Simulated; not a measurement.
# SrClF: reading a single point

```xyz
6
Lattice="4.1641 0.0000 0.0000 0.0000 4.1641 0.0000 0.0000 0.0000 7.0223" Properties=species:S:1:pos:R:3 pbc="T T T"
Sr    1.0410    1.0410    1.4150
Sr    3.1231    3.1231    5.6073
F     3.1231    1.0410    0.0000
F     1.0410    3.1231    0.0000
Cl    1.0410    1.0410    4.5146
Cl    3.1231    3.1231    2.5077
```

Level: PBE, no spin polarisation; 420 eV; 6×6×4 Γ-centred mesh; fermi-dirac occupations (width 0.1 eV); the program, fixed geometry.

Q: Is there a gap, and of what kind?

A: The gap is 5.93 eV, direct at the points sampled.

Q: Describe some of the short contacts.

A: Sr–F at 2.52 Å: least valence density 0.21 e/Å³ and ELF 0.07 there, a closed-shell (ionic or weak) contact. F–F at 2.94 Å: least valence density 0.06 e/Å³ and ELF 0.02 there, a closed-shell (ionic or weak) contact. Cl–Sr at 3.10 Å: least valence density 0.11 e/Å³ and ELF 0.06 there, a closed-shell (ionic or weak) contact. Both are smooth PAW fields, read partly inside the augmentation spheres.

Q: Which atom feels the largest force, and which way?

A: The largest is on Sr1 (and as large on other atoms): 0.05 eV/Å, components (0.00, 0.00, -0.05). It makes 56° with the line to a nearest neighbour, F3 at 2.52 Å.

Q: What is the formation energy?

A: -3.27 eV an atom against the elements' usual phases (free molecules for gases, crystals otherwise, with no correction for O₂ or N₂), so it is bound against them; other compounds may still compete. Relaxing would lower it.

Origin: a database entry at a rescaled volume.

Time and hardware: the run behind this (6 atoms in its input) took 35 s (wall time) on one thread (processor not recorded). The program was a development build.
